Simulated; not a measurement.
**CuNi: equation of state with PBE**

The system is CuNi.

```xyz
2
Lattice="2.4716 0.0000 0.0000 -1.2358 2.1404 0.0000 0.0000 0.0000 4.1000" Properties=species:S:1:pos:R:3 pbc="T T T"
Cu    0.0000    0.0000    2.0500
Ni    1.2358    0.7135    0.0000
```

The cell comes from a database or a generator and needn't be the stable form of this composition.

```json
{
  "Program": "unnamed code",
  "Task": "equation of state",
  "Functional": "PBE",
  "Potentials or basis": "all-electron LAPW, scalar-relativistic",
  "Basis error allowed": "0.0005 eV/atom",
  "k mesh": "12 × 12 × 7",
  "Occupations": "fermi-dirac, width 0.05 eV",
  "Spin": "collinear spin, ferromagnetic start",
  "Starting moments": "[0.6, 1.0] μB"
}
```

The equilibrium volume is 11.34 Å³/atom. The bulk modulus at fixed shape and positions is 171 GPa and the pressure derivative of the bulk modulus is 4.9.

Energy against volume, from the lowest point:
```
volume (Å³/atom)  energy (meV/atom)
          10.194              75.59
          10.411              47.54
          10.628              26.69
          10.845              12.27
          11.062               3.58
          11.279               0.00
          11.496               0.99
```

All runs of the series together: 7.8 min on 2 threads of Arm Neoverse V1, with other jobs on the host.

Caveat: the cell was scaled at fixed shape and fractional positions, which overstates the stiffness of a crystal with free parameters, most of all of layers and chains; the starting moments weren't kept.
